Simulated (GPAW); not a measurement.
# Bi (R-3m) in GPAW: equation of state with r2SCAN

Aim: the equation of state of Bi with r2SCAN.

Program: GPAW 26.7.0. These are calculated values, not measurements. Logs are shortened: lines on timing, memory, paths and dates and some standing lists are left out, and cuts for length are marked. The log counts tension as positive stress, the text compression.

## Step 1: The crystal as given

Symmetry: R-3m, No. 166, trigonal system. Conventional cell: a = 4.535 Å, b = 4.535 Å, c = 11.814 Å, α = 90.00°, β = 90.00°, γ = 120.00°. Around Bi (site symmetry 3m) lie 6 Bi at 3.06 to 3.52 Å.

## Step 2: Equation of state, r2SCAN

File run.py:

```python
from ase import Atoms
from ase.eos import EquationOfState
from ase.io import Trajectory
from ase.units import GPa
from ase.parallel import parprint
from gpaw import GPAW, PW

atoms = Atoms(['Bi', 'Bi'],
              cell=[[2.2675, 1.3091417354, 3.938],
                    [-2.2675, 1.3091417354, 3.938],
                    [0.0, -2.6182834708, 3.938]],
              scaled_positions=[[0.766, 0.766, 0.766],
                                [0.234, 0.234, 0.234]],
              pbc=True)

traj = Trajectory('eos.traj', 'w')
volumes, energies = [], []
for x in [0.94, 0.96, 0.98, 1.0, 1.02, 1.04, 1.06]:
    a = atoms.copy()
    a.set_cell(atoms.cell * x**(1 / 3), scale_atoms=True)
    calc = GPAW(mode=PW(600),
                xc='MGGA_X_R2SCAN+MGGA_C_R2SCAN',
                kpts={'size': (6, 6, 6), 'gamma': True},
                occupations={'name': 'fermi-dirac', 'width': 0.05},
                nbands=25,
                convergence={'density': 1e-05, 'energy': 1e-05},
                maxiter=150,
                txt=f'eos-{x:.2f}.txt')
    a.calc = calc
    energies.append(a.get_potential_energy(force_consistent=True))
    volumes.append(a.get_volume())
    p = -a.get_stress()[:3].mean() / GPa
    calc.write(f'eos-{x:.2f}.gpw')
    traj.write(a)
    parprint(f'{x:.2f} {volumes[-1]:10.4f} A^3 {energies[-1]:14.6f} eV {p:9.3f} GPa', flush=True)

v0, e0, B = EquationOfState(volumes, energies, eos='birchmurnaghan').fit()
parprint(f'V0 = {v0:.4f} A^3, E0 = {e0:.6f} eV, B0 = {B / GPa:.2f} GPa')
```

Potentials or basis: GPAW PAW data sets (gpaw-data 1.2.1), pw.

The run is started by

```bash
OMP_NUM_THREADS=1 mpirun -n 4 gpaw python run.py
```

What it wrote:

```text
__  _  _
 | _ |_)|_||  |
 |__||  | ||/\| - 26.7.0

Input parameters:
  mode=PW(ecut=600.0),
  convergence={'density': 1e-05, 'energy': 1e-05},
  kpts=MonkhorstPack(size=(6, 6, 6), gamma=True),
  maxiter=150,
  nbands=25,
  occupations=Occupations(name='fermi-dirac', width=0.05),
  xc=XC(name='MGGA_X_R2SCAN+MGGA_C_R2SCAN')

Diagonalizing LCAO Hamiltonian
Converting LCAO to pw mode

       Bi

       Bi

Atoms  # Å, Bohr magnetons
|   | symbol |         x |        y |        z |    initial magnetic moments |
|---|--------|-----------|----------|----------|-----------------------------|
| 0 |     Bi |  0.000000 | 0.000000 | 8.864788 | ( 0.0000,  0.0000,  0.0000) |
| 1 |     Bi | -0.000000 | 0.000000 | 2.708042 | ( 0.0000,  0.0000,  0.0000) |

Unit cell  # Å
| periodic |         x |         y |        z |  lengths |    angles |
|----------|-----------|-----------|----------|----------|-----------|
|      yes |  2.221212 |  1.282417 | 3.857610 | 4.632443 | 57.304234 |
|      yes | -2.221212 |  1.282417 | 3.857610 | 4.632443 | 57.304234 |
|      yes |  0.000000 | -2.564834 | 3.857610 | 4.632443 | 57.304234 |

Number of symmetries: 12
Symmetry operations  # r_c * U_cc + t_c -> r_c
|    | kind |            matrix            |
|----|------|------------------------------|
|  0 |  E   |  1, 0, 0,  0, 1, 0,  0, 0, 1 |
|  1 |  σ   |  1, 0, 0,  0, 0, 1,  0, 1, 0 |
|  2 |  σ   |  0, 1, 0,  1, 0, 0,  0, 0, 1 |
|  3 |  C3  |  0, 1, 0,  0, 0, 1,  1, 0, 0 |
|  4 |  C3  |  0, 0, 1,  1, 0, 0,  0, 1, 0 |
|  5 |  σ   |  0, 0, 1,  0, 1, 0,  1, 0, 0 |
|  6 |  C2  |  0, 0,-1,  0,-1, 0, -1, 0, 0 |
|  7 |  S6  |  0, 0,-1, -1, 0, 0,  0,-1, 0 |
|  8 |  S6  |  0,-1, 0,  0, 0,-1, -1, 0, 0 |
|  9 |  C2  |  0,-1, 0, -1, 0, 0,  0, 0,-1 |
| 10 |  C2  | -1, 0, 0,  0, 0,-1,  0,-1, 0 |
| 11 |  i   | -1, 0, 0,  0,-1, 0,  0, 0,-1 |

BZ-sampling:
  Number of BZ points: 216
  Number of IBZ points: 32

  Monkhorst-Pack size: [6, 6, 6]
  Monkhorst-Pack shift: [0.08333333333333333, 0.08333333333333333, 0.08333333333333333]

K-points  # in reciprocal-cell coordinates
|     |                                coordinates |     weight |
|-----|--------------------------------------------|------------|
|   0 | (  0.00000000,   0.00000000,   0.00000000) | 0.00462963 |
|   1 | (  0.16666667,   0.00000000,  -0.16666667) | 0.02777778 |
|   2 | (  0.16666667,   0.00000000,   0.00000000) | 0.02777778 |
|   3 | (  0.16666667,   0.16666667,  -0.16666667) | 0.02777778 |
|   4 | (  0.16666667,   0.16666667,   0.00000000) | 0.02777778 |
|   5 | (  0.16666667,   0.16666667,   0.16666667) | 0.00925926 |
|   6 | (  0.33333333,  -0.16666667,  -0.16666667) | 0.02777778 |
|   7 | (  0.33333333,   0.00000000,  -0.33333333) | 0.02777778 |
|   8 | (  0.33333333,   0.00000000,  -0.16666667) | 0.05555556 |
|   9 | (  0.33333333,   0.00000000,   0.00000000) | 0.02777778 |
| ... |                                            |            |
|  31 | (  0.50000000,   0.50000000,   0.50000000) | 0.00462963 |

Plane wave coefficients: 2216
Cutoff: 600.0 eV

Spin-components: 1 (collinear spins)
Bands:           25
Projectors:      12
Spin-degeneracy: 2
Datatype:        complex128

Parallelization:
  kpt:    4
  domain: 1
  band:   1

Density:
  Valence electrons: 30.0
  Components: 1
  Grid points: [27 27 27]
  Charge: 0.0  # |e|

Potential:
  Grid points: [27 27 27]

species:
  Bi:
    name:    Bismuth
    Z:       83.0
    valence: 15
    core:    68
    charge:  0.0  # [|e|]
    compensation charges:
      type: gauss
      rc: 0.38  # [Å]
      lmax: 2
    cutoffs:
      filter: 2.23  # [Å]
      core: 2.33  # [Å]
    projectors
    | kind |    occ | energy [eV] | rcut [Å] |
    |------|--------|-------------|----------|
    |   6s |  2.000 |     -14.385 |    1.286 |
    |   6p |  3.000 |      -4.580 |    1.275 |
    |   5d | 10.000 |     -27.119 |    1.349 |
    |    s |        |      12.827 |    1.286 |
    |    p |        |      22.631 |    1.275 |
    |    d |        |       0.093 |    1.349 |

    Using partial waves for Bi as LCAO basis

Reference energy: -1169696.765905  # eV

eigensolver:
  PPCG
  Converge bands: occupied
  niter=2

density mixing:
  MSR1-Mixer
  Pratt-step length: 0.05
  Maximum mixing coefficient: 0.75
  Old densities: 10
  SVD Regularization: 0.005
  Good broyden scale: 1.0
  Trust region scale: 1.0
  Backstep threshold: 4.0
  History deletion threshold: 6.0
  Fourier metric: weight=20.0, sigma=0.015

occupation numbers:
  Fermi-Dirac:
    width: 0.0500  # eV

poisson solver:
  ecut: 4800.0  # eV

xc functional:
  name: MGGA_X_R2SCAN+MGGA_C_R2SCAN with 2 nearest neighbor stencil

convergence criteria:
- Maximum integral of absolute [dens]ity change: 1e-05 electrons / valence electron
- Maximum [total energy] change in last 3 cyles: 1e-05 eV / valence electron
- Maximum integral of absolute [eigenst]ate change: 4e-08 eV^2 / valence electron
maximum number of iterations: 150

SCF iterations
|iter     | |      energy | eigst |  dens |
|---------|-|-------------|-------|-------|
|iter:   1| |  -48.379446 | -0.25 |       |
|iter:   2| |  -43.382372 | -2.07 | -1.74 |
|iter:   3| |  -43.478637 | -2.11 | -1.72 |
|iter:   4| |  -43.499781 | -2.66 | -1.80 |
|iter:   5| |  -43.438730 | -2.72 | -1.75 |
|iter:   6| |  -43.439522 | -4.02 | -2.29 |
|iter:   7| |  -43.439406 | -4.28 | -2.54 |
|iter:   8| |  -43.439346c| -5.68 | -3.22 |
|iter:   9| |  -43.439345c| -7.10 | -4.16 |
|iter:  10| |  -43.439345c| -7.87c| -4.45 |
|iter:  11| |  -43.439345c| -7.72c| -5.07c|

Converged in 11 steps
Energy contributions relative to reference atoms: (reference = -1169696.765905)

Energy contributions:
  Kinetic:          44.494842
  Coulomb:         -40.628600
  Zero:             -2.697166
  External:          0.000000
  Xc:              -44.606840
  Entropy:          -0.003162
  Spinorbit:         0.000000
  ----------------------------
  Free energy:     -43.440925
  Extrapolated:    -43.439345

dipole moment: (0.000000, 0.000000, 0.000006)  # |e|*Ang

Fermi level: 6.773
Eigenvalues  # (at kpt = [0.000, 0.000, 0.000])
| band index |      eig [eV] | occ [0-2] |
|------------|---------------|-----------|
|          0 |       -17.249 |     2.000 |
|        ... |               |           |
|          7 |       -16.792 |     2.000 |
|          8 |       -16.637 |     2.000 |
|          9 |       -16.637 |     2.000 |
|         10 |        -7.286 |     2.000 |
|         11 |        -0.366 |     2.000 |
|         12 |         5.010 |     2.000 |
|         13 |         5.290 |     2.000 |
|         14 |         5.290 |     2.000 |
|         15 |         9.469 |     0.000 |
|         16 |        10.011 |     0.000 |
|         17 |        10.011 |     0.000 |
|         18 |        12.878 |     0.000 |
|         19 |        12.960 |     0.000 |
|         20 |        12.960 |     0.000 |
|         21 |        13.593 |     0.000 |
|         22 |        13.963 |     0.000 |
|        ... |               |           |
|         24 |        15.240 |     0.000 |

No gap
No difference between direct/indirect transitions

Stress tensor  # eV/Ang^3
|         x |         y |         z |
|-----------|-----------|-----------|
| -0.031879 | -0.000000 |  0.000000 |
|  0.000000 | -0.031879 | -0.000000 |
|  0.000000 | -0.000000 | -0.031649 |

# Writing to eos-0.94.gpw (mode='')
```

Run time: 4.9 min. Hardware: 4 MPI ranks of Arm Neoverse V1, shared host; peak memory 0.85 GiB.

What came out:

| Property | Result |
| --- | --- |
| Equilibrium volume | 36.00 Å³/atom (rough: see the caveat) |
| Bulk modulus at fixed shape and positions | 47 GPa (rough) |

Energy against volume, from the lowest point:
| volume (Å³/atom) | energy (meV/atom) |
| --- | --- |
| 32.965 | 44.40 |
| 33.667 | 25.16 |
| 34.368 | 11.74 |
| 35.070 | 3.53 |
| 35.771 | 0.00 |
| 36.472 | 0.65 |
| 37.174 | 5.05 |

Caveat: the cell was scaled at fixed shape and fractional positions, which overstates the stiffness of a crystal with free parameters, most of all of layers and chains; the PAW data sets were made with another functional, which shifts forces and pressure a little; spin-orbit coupling is left out, which moves the levels of the heavy elements.
